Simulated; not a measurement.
SiC with Ta replacing Si, one structure, two calculations

Cell: a supercell of SiC (wurtzite type, P6_3mc) built from an entry of the Crystallography Open Database (COD), with the ions relaxed around the defect (PBE).

```cif
data_TaSi15C16
_symmetry_space_group_name_H-M 'P3m1'
_symmetry_Int_Tables_number 156
_cell_length_a 6.1520
_cell_length_b 6.1520
_cell_length_c 10.0960
_cell_angle_alpha 90.000
_cell_angle_beta 90.000
_cell_angle_gamma 120.000
loop_
_atom_site_label
_atom_site_type_symbol
_atom_site_symmetry_multiplicity
_atom_site_Wyckoff_symbol
_atom_site_fract_x
_atom_site_fract_y
_atom_site_fract_z
Ta Ta 1 a 0.0000 0.0000 0.0019
Si2 Si 1 a 0.0000 0.0000 0.5025
Si3 Si 3 d 0.9990 0.4995 0.0034
Si4 Si 3 d 0.9988 0.4994 0.5027
Si9 Si 3 d 0.1678 0.8322 0.2560
Si10 Si 3 d 0.1687 0.8313 0.7490
Si15 Si 1 c 0.6667 0.3333 0.2526
Si16 Si 1 c 0.6667 0.3333 0.7527
C17 C 1 a 0.0000 0.0000 0.2054
C18 C 1 a 0.0000 0.0000 0.6918
C19 C 3 d 0.0007 0.5004 0.1908
C20 C 3 d 0.9973 0.4987 0.6888
C25 C 3 d 0.1676 0.8324 0.4427
C26 C 3 d 0.1777 0.8223 0.9334
C31 C 1 c 0.6667 0.3333 0.4392
C32 C 1 c 0.6667 0.3333 0.9405
```

One atom of each set is listed.

First run. Method: Kohn–Sham DFT, PBE, plane waves and PAW, scalar-relativistic, collinear spin, 420 eV cutoff, Γ-centred 4×4×2 k-points, Fermi–Dirac smearing 0.01 eV. Start moments as typed (μB): 1 on each Ta, none on the rest.

| site | V_zz (10²¹ V/m²) | η | m (μB) |
| --- | --- | --- | --- |
| Ta | 1.95 | 0.00 | 0.00 |
| Si2 | 0.91 | 0.00 | 0.00 |
| Si3 | -1.25 | 0.93 | 0.00 |
| Si4 | 0.18 | 0.30 | 0.00 |
| Si9 | -0.61 | 0.74 | 0.00 |
| Si10 | 1.09 | 0.41 | 0.00 |
| Si15 | -0.021 | 0.00 | 0.00 |
| Si16 | 0.45 | 0.00 | 0.00 |
| C17 | -1.55 | 0.00 | 0.00 |
| C19 | 0.33 | 0.38 | 0.00 |
| C20 | 0.082 | 0.27 | 0.00 |
| C25 | 0.25 | 0.37 | 0.00 |
| C26 | -1.80 | 0.04 | 0.00 |
| C32 | 0.095 | 0.00 | 0.00 |

Second run. The same atoms and settings, except that the functional is r2SCAN and the cutoff is 500 eV.

(1) What does the second run give?

## Answers

(1) 

| site | V_zz | η | change of V_zz | m (μB) |
| --- | --- | --- | --- | --- |
| Ta | 0.70 | 0.00 | -1.25 | 0.16 |
| Si2 | 0.97 | 0.00 | +0.06 | 0.00 |
| Si3 | -1.24 | 0.76 | +0.01 | 0.01 |
| Si4 | 0.21 | 0.20 | +0.03 | 0.00 |
| Si9 | -0.59 | 0.64 | +0.02 | 0.00 |
| Si10 | 1.04 | 0.42 | -0.05 | 0.00 |
| Si15 | 0.017 | 0.00 | +0.04 | 0.00 |
| Si16 | 0.47 | 0.00 | +0.02 | 0.00 |
| C17 | -1.56 | 0.00 | -0.01 | 0.00 |
| C19 | 0.34 | 0.34 | +0.01 | 0.00 |
| C20 | 0.089 | 0.36 | +0.01 | 0.00 |
| C25 | 0.25 | 0.51 | 0.00 | 0.00 |
| C26 | -1.81 | 0.05 | -0.01 | -0.01 |
| C32 | 0.11 | 0.00 | +0.01 | 0.00 |

The largest change of V_zz is on Ta, from 1.95 to 0.70. Where |V_zz| stays above 0.1, η moves most on Si3, from 0.93 to 0.76. The table leaves out 2 of the 16 sites, with |V_zz| up to 0.31; their tensors move by 0.01 at most along any direction. The statements above cover all sites. The absolute magnetisation of the cell goes from 0.0 to 0.7 μB.

The defect repeats with the cell of 32 atoms, so it feels its images: sites between two images don't show the values beside a lone defect, and zeros or small values of η there can come from the images' arrangement. C and Si carry a gradient in the pure host already, so the values there aren't the defect's effect alone. The defect cell has no gap above 0.1 eV on its mesh, so the values can hang on the smearing and the k-mesh. Without spin–orbit coupling the gradients at and beside Ta can be off by some per cent, at some sites by more. With these PAW files V_zz is typically within 2 to 3 % of all-electron values, but misses above 10 % occur on Ta.
For the first run: The centre was started off its lattice site, so that it could distort. The cell keeps the host's lattice, where the PBE pressure is 9 GPa. The start moments die out, and the run ends without spin.
For the second run: The program didn't check the stability of this electronic state in full, so a lower one may lie near. The cell keeps the host's lattice, where the r2SCAN pressure is 6 GPa. The run lost most of its start moments on Ta; a state with other moments may lie lower.

Run times: of two timed runs behind this (inputs of 32 atoms), the shorter took 83 s of wall time and the longer 3.7 min, on 4 threads of Arm Neoverse V1. Launch command: `dft run input.yaml --threads 4 --pin off --max-ram 8192MiB --backend cpu --events-out ev --progress --plain --runs-dir out`. The machines were shared with other jobs. The program was a development build.
